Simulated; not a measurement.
## InGaP2: do energies and stresses tell the same story?

Method: DFT PBEsol, scalar-relativistic, plane waves, PAW.

Cutoff 420 eV; k points 12×12×12 on the computed 4-atom cell (Γ-centred); Gaussian smearing, width 0.02 eV; no spin polarisation.

Relaxed cell: R3m, a = 3.999 Å, b = 3.999 Å, c = 19.686 Å, α = 90.00°, β = 90.00°, γ = 120.00°, 4 atoms in the primitive cell. Whether it is the stable form of this composition wasn't checked.

Energies at zero smearing and pressures from the stress tensor, at volumes with shape and atoms relaxed:
```json
{"V (Å³/atom)": "21.356", "E − E(first) (meV/atom)": "0.00", "P (GPa)": "5.20"}
{"V (Å³/atom)": "22.038", "E − E(first) (meV/atom)": "-15.97", "P (GPa)": "2.38"}
{"V (Å³/atom)": "22.720", "E − E(first) (meV/atom)": "-20.88", "P (GPa)": "-0.01"}
{"V (Å³/atom)": "23.401", "E − E(first) (meV/atom)": "-16.42", "P (GPa)": "-2.03"}
{"V (Å³/atom)": "24.083", "E − E(first) (meV/atom)": "-4.03", "P (GPa)": "-3.75"}
```

Question: Check P = −dE/dV between neighbouring volumes, and get the bulk modulus from the pressures alone.

Answer: With 1 eV/Å³ = 160.2 GPa:
```json
{"middle V (Å³/atom)": "21.697", "−ΔE/ΔV (GPa)": "3.754", "mean P (GPa)": "3.793"}
{"middle V (Å³/atom)": "22.379", "−ΔE/ΔV (GPa)": "1.155", "mean P (GPa)": "1.188"}
{"middle V (Å³/atom)": "23.060", "−ΔE/ΔV (GPa)": "-1.048", "mean P (GPa)": "-1.020"}
{"middle V (Å³/atom)": "23.742", "−ΔE/ΔV (GPa)": "-2.913", "mean P (GPa)": "-2.889"}
```

The two differ by 0.04 GPa at most. The mean of two end pressures misses the average over a step by about ΔV² P″/12, up to 0.04 GPa here; with that taken off 0.00 GPa remains. Around V = 22.720 Å³/atom, the two neighbours give B = −V ΔP/ΔV = 22.720 × 4.42 / 1.363 = 73.6 GPa, against B0 = 73.2 GPa from the Birch–Murnaghan fit of the energies.

Wall times with 4 atoms in the input, where recorded: PBEsol fixed-volume relaxation (4 runs), 2.5 to 2.8 min each; PBEsol cell relaxation, 2.8 min; PBEsol single point, 3.6 min. They ran on one thread of Arm Neoverse V2. Launch command: `dft run input.yaml --threads 1 --pin off --max-ram 2560MiB --backend cpu --events-out ev --progress --plain --runs-dir out`. Each time covers all that its run computed. The hosts were shared, and the program was a development build.
